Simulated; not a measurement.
**SiC: Mn on a Si site**

Level of theory: DFT PBE, scalar-relativistic, plane waves, PAW. (420 eV cutoff, 1×1×1 k-mesh, Gaussian smearing of 0.01 eV, collinear spin)

Host crystal, relaxed:

```
CELL_PARAMETERS angstrom
0.00000 2.18986 2.18986
2.18986 0.00000 2.18986
2.18986 2.18986 0.00000
ATOMIC_POSITIONS crystal
Si 0.25000 0.25000 0.25000
C 0.00000 0.00000 0.00000
```

Supercell of 32 atoms, rows in host cell vectors: 1 1 -3; -3 1 1; 1 1 1. Atoms relax at the host's cell, keeping the symmetry that the supercell leaves at the site. The cell is small, so energies carry finite-size errors of tenths of an eV. The zone centre alone is far too coarse a mesh for this cell, so the numbers show that error and aren't the defect's converged properties. The host's Kohn–Sham gap is 1.37 eV.

Defect: Mn on a Si site, charge -1.

Command:

```bash
dft run input.yaml --threads 4 --pin off --max-ram 8192MiB --backend cpu --events-out ev --progress --plain --runs-dir out
```

The input:

```yaml
crystal:
  lattice:
    - [-4.3797259407, -4.3797259407, 4.3797259407]
    - [4.3797259407, -4.3797259407, -4.3797259407]
    - [4.3797259407, 4.3797259407, 4.3797259407]
  atoms:
    - { symbol: Mn, position: [0.25, 0.75, 0.25], spin: 4.0 }
    - { symbol: Si, position: [0.0022484544, 0.75, 0.5030442255] }
    - { symbol: Si, position: [0.5030442255, 0.5022484544, 0.25] }
    - { symbol: Si, position: [0.25, 0.5022484544, 0.5030442255] }
    - { symbol: Si, position: [-0.0030442255, 0.4969557745, 0.7492042288] }
    - { symbol: Si, position: [0.75, 0.75, 0.75] }
    - { symbol: Si, position: [0.5030442255, 0.75, 0.0022484544] }
    - { symbol: Si, position: [0.0022484544, 0.0030442255, 0.25] }
    - { symbol: Si, position: [0.75, 0.25, 0.25] }
    - { symbol: Si, position: [0.4977515456, 0.2507957712, 0.4977515456] }
    - { symbol: Si, position: [0.25, 0.25, 0.75] }
    - { symbol: Si, position: [-0.0030442255, 0.2492042288, -0.0030442255] }
    - { symbol: Si, position: [0.7492042288, 0.4969557745, -0.0030442255] }
    - { symbol: Si, position: [0.7507957712, -0.0022484544, 0.4977515456] }
    - { symbol: Si, position: [0.4977515456, -0.0022484544, 0.7507957712] }
    - { symbol: Si, position: [0.25, 0.0030442255, 0.0022484544] }
    - { symbol: C, position: [0.25, 0.497134831, 0.25] }
    - { symbol: C, position: [0.0001691559, 0.5001691559, 0.500510669] }
    - { symbol: C, position: [0.4998308441, 0.2503415131, 0.25] }
    - { symbol: C, position: [0.25, 0.2503415131, 0.4998308441] }
    - { symbol: C, position: [-0.000510669, 0.2496584869, 0.7496584869] }
    - { symbol: C, position: [0.7496584869, 0.499489331, 0.7496584869] }
    - { symbol: C, position: [0.500510669, 0.5001691559, 0.0001691559] }
    - { symbol: C, position: [0.997134831, 0.75, 0.25] }
    - { symbol: C, position: [0.7503415131, -0.0001691559, 0.25] }
    - { symbol: C, position: [0.502865169, 0.002865169, 0.502865169] }
    - { symbol: C, position: [0.25, -0.0001691559, 0.7503415131] }
    - { symbol: C, position: [0.0001691559, 0.000510669, 0.0001691559] }
    - { symbol: C, position: [0.7496584869, 0.2496584869, -0.000510669] }
    - { symbol: C, position: [0.7503415131, 0.75, 0.4998308441] }
    - { symbol: C, position: [0.4998308441, 0.75, 0.7503415131] }
    - { symbol: C, position: [0.25, 0.75, -0.002865169] }
  host:
    lattice:
      - [0.0, 2.1898629703, 2.1898629703]
      - [2.1898629703, 0.0, 2.1898629703]
      - [2.1898629703, 2.1898629703, 0.0]
    atoms:
      - { symbol: Si, position: [0.25, 0.25, 0.25] }
      - { symbol: C, position: [0.0, 0.0, 0.0] }
total_charge: -1
basis:
  ecutwfc: 420
  xc_grid: 2
kpoints:
  mp_grid: { grid: [1, 1, 1], shift: [0.0, 0.0, 0.0] }
hamiltonian:
  xc: pbe
scf:
  occupations: { method: gaussian, width: 0.01 }
output:
  forces: true
  stress: false
  eigenvalues: true
  populations: true
  charged_corrections:
    defect_position: [0.25, 0.75, 0.25]
    epsilon: [[10.3878, 0.0, 0.0], [0.0, 10.3878, 0.0], [0.0, 0.0, 10.3878]]
magnetization:
  spin_polarized: true
relax:
  adjacent_minimum: "off"
  f_tol: 0.025
  max_steps: 45
```

From the output:

```
Warning: RAYON_NUM_THREADS=4 ignored (pool sized by the plan → 4); use --threads N
Crystal: 32 atoms, lattice volume = 336.048 Å³
Basis set: ecut = 420 eV, 6603 PW (Γ), exchange–correlation on 108×108×108 points (8 copies of the dense FFT grid, shifted against one another)
Bands: 104, of which v1, the nominal top of the filled ones, is band 70 counted from 1 (69 counted from 0)
Symmetry: 24 space group operations
Space group: I-43m (ITA 217), of the structure as read, at distance tolerance 7.0e-5 Å
k-points: 1
relax step   1: F+E_penalty+E_count = -17441.60596062 eV  Δ(F+E_penalty+E_count) = +0.000e0 eV  max|allowed force component| = 1.797e-1 eV/Å  Δτ_max = 0.0000 Å
relax step   2: F+E_penalty+E_count = -17441.61878566 eV  Δ(F+E_penalty+E_count) = -1.283e-2 eV  max|allowed force component| = 1.230e-1 eV/Å  Δτ_max = 0.0047 Å
relax step   3: F+E_penalty+E_count = -17441.62746541 eV  Δ(F+E_penalty+E_count) = -8.680e-3 eV  max|allowed force component| = 8.507e-3 eV/Å  Δτ_max = 0.0139 Å
relax step   4: F+E_penalty+E_count = -17441.62746543 eV  Δ(F+E_penalty+E_count) = -1.251e-8 eV  max|allowed force component| = 8.512e-3 eV/Å  Δτ_max = 0.0000 Å
SCF converged after 2 iterations
Free energy (F): -17441.627465 eV
E sigma→0 (E₀):  -17441.623609 eV
Fermi energy:    10.574321 eV
```

The relaxation gained 0.02 eV in 4 steps. The run took 11 s on 4 threads of Arm Neoverse V1, on a shared host, peak memory 0.62 GiB.